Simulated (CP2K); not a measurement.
CoO under changes of volume

One of the cells (9.684 Å³/atom); the others are scaled copies at fixed shape and fractional positions:

```
CELL_PARAMETERS angstrom
3.01440 0.00000 0.00000
1.50720 2.61054 0.00000
1.50720 0.87018 2.46124
ATOMIC_POSITIONS crystal
Co 0.00000 0.00000 0.00000
O 0.50000 0.50000 0.50000
```

```yaml
Program: CP2K 2026.2
Functional: LDA
Potentials_or_basis: GTH_POTENTIALS Co GTH-PADE-q17, O GTH-PADE-q6; TZVP-MOLOPT-PBE-GTH basis
Density_cutoff: 11565 eV
k_mesh: 11 × 11 × 11
Occupations: fermi-dirac, width 0.01 eV
Spin: collinear spin, ferromagnetic start
Starting_moments: "[2.0, 0.0] μB"
```

```csv
volume (Å³/atom),energy over the lowest point (meV/atom),pressure (GPa)
9.103,0.00,-7.7
9.297,11.91,-11.9
9.490,28.65,-15.7
9.684,49.66,-19.0
9.878,?,?
10.071,102.53,-24.5
10.265,133.56,-26.8
```

Problem. What does the run at 9.878 Å³/atom give?

Solution. Energy over the lowest point 74.43 meV/atom; pressure -21.9 GPa.

Worked out: A Birch-Murnaghan fit of order 3 (a polynomial in V^(-2/3)) to the other rows has no minimum within the range. It gives 74.52 meV/atom at 9.878 Å³/atom, against the run's 74.43, and -dE/dV = -21.9 GPa, against -21.9.

Energies are extrapolated to zero smearing.

Caveats: the basis of atomic orbitals isn't converged, which shifts pressures, moduli and gaps; a cell with one magnetic atom can't hold antiferromagnetic order, which such compounds often take.

Run times: 7 timed runs behind this (LDA single point; inputs of 2 atoms) needed 1.9 to 3.6 min of wall time each (median 2.2 min), on one thread of Arm Neoverse V2. Launch command: `OMP_NUM_THREADS=1 cp2k.psmp -i coo_eos.inp -o coo_eos.out`. The hosts were shared with other jobs, which can slow a run.
